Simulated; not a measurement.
## TiSe (P6_3/mmc): lattice vibrations

```
Ti Se
1.0
     3.36281    0.00000    0.00000
    -1.68140    2.91228    0.00000
     0.00000    0.00000    6.74241
Ti Se
2 2
Direct
  0.00000 0.00000 0.00000
  0.00000 0.00000 0.50000
  0.33333 0.66667 0.25000
  0.66667 0.33333 0.75000
```

Unless marked otherwise, the numbers come from PBEsol, all-electron LAPW, scalar-relativistic. k mesh 10×10×6, Fermi-Dirac smearing of 0.080 eV, basis error target 1 meV/atom. The cell was relaxed by PAW under this functional.

Atoms are displaced by 0.01 Å in the primitive cell, which gives the zone-centre modes alone. Negative values stand for unstable modes.

(1) Is the structure dynamically stable at these wave vectors?

(2) How do the optical zone-centre modes decompose, and which are active?

(3) How well do frozen-core PAW files reproduce these all-electron values?

(4) The cell is scaled evenly to 64.050 and 68.012 Å³ (from 66.031), with free atoms relaxed and the shape held, so these aren't the values under hydrostatic pressure. What are the mode Grüneisen parameters γ = −d ln ω/d ln V?

## Answers

(1) Yes, no mode is unstable there; wave vectors off this mesh aren't tested.

(2) Point group 6/mmm: Γ_opt = E2g + B1g + E2u + E1u + A2u + B2u.

| label | THz | activity | mostly |
| --- | --- | --- | --- |
| E2g | 5.24 | Raman | Se (100 %) |
| B1g | 6.51 | silent | Se (100 %) |
| E2u | 7.04 | silent | Ti (100 %) |
| E1u | 7.56 | IR | Ti (62 %) |
| A2u | 7.62 | IR | Ti (62 %) |
| B2u | 8.09 | silent | Ti (100 %) |

In a metal the activity is that of symmetry alone; free carriers screen the infrared modes.

(3) With a cutoff of 420 eV and displacements of 0.0025 Å, the r.m.s. difference over the modes is 0.1 cm⁻¹; the largest difference is 269.7 (PAW) against 269.9 cm⁻¹ (LAPW).

(4) For the highest mode, 286.3 cm⁻¹ in the small cell and 254.4 in the large one give γ ≈ 1.97. From the change of the dynamical matrix on each mode:

```json
{"point": "Gamma", "cm⁻¹": "174.8", "γ": "1.51"}
{"point": "Gamma", "cm⁻¹": "217.0", "γ": "1.84"}
{"point": "Gamma", "cm⁻¹": "234.7", "γ": "1.84"}
{"point": "Gamma", "cm⁻¹": "252.0", "γ": "1.72"}
{"point": "Gamma", "cm⁻¹": "254.1", "γ": "2.66"}
{"point": "Gamma", "cm⁻¹": "269.9", "γ": "1.97"}
```

Known limits: responses of metals move with mesh and smearing; zone-boundary modes aren't tested; the frozen-core PAW files of the compared runs were fitted under PBE, their cores solved anew for this functional.

Time and hardware: of two of the runs behind this (PBEsol phonon), the shorter took 88 s of wall time and the longer 12 min, on one thread of Arm Neoverse V2. Launch command: `dft run input.yaml --threads 1 --pin off --max-ram 3072MiB --backend cpu --events-out ev --progress --plain --runs-dir out`. The hosts were shared, so the times are rough. The program was a development build.
